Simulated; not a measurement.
## ZrO2: checking a database structure before trusting its electric field gradients

The cell is a refined structure from the COD, atoms as given.

Space group P2_1/c (No. 14); a = 5.0701, b = 5.2095, c = 5.1975 Å, β = 98.44°.

| site | Wyckoff | site symmetry | x | y | z |
| --- | --- | --- | --- | --- | --- |
| Zr | 4e | 1 | 0.2752 | 0.0372 | 0.2091 |
| O5 | 4e | 1 | 0.0819 | 0.3562 | 0.3208 |
| O9 | 4e | 1 | 0.4441 | 0.7584 | 0.4893 |

One atom of each set is listed.

All values are calculated (DFT, PBE, plane waves and PAW (field gradients read without the response of the frozen cores, which leaves them typically 4 to 6 % off), scalar-relativistic, 420 eV cutoff, Γ-centred 4×4×4 k-points, Fermi–Dirac smearing 0.02 eV), not measured.

(1) Do the atoms and the cell lie near the calculated equilibrium?

## Answers

(1) Not quite. The largest force is 0.38 eV/Å, on atom 1 (Zr: 7 O at 2.03–2.23 Å), and the pressure is 10.4 GPa. Relaxing the atoms is still advisable, since electric field gradients respond to shifts of a few hundredths of an ångström.

The run behind this (12 atoms in its input) took 9 s on one thread of AMD EPYC 9R14 (Zen 4), with a peak memory of 0.53 GiB. Launch command: `dft run input.yaml --threads 1 --pin off --max-ram 3072MiB --backend cpu --events-out ev --progress --plain --runs-dir out`. The host was shared with other jobs. The program was a development build.
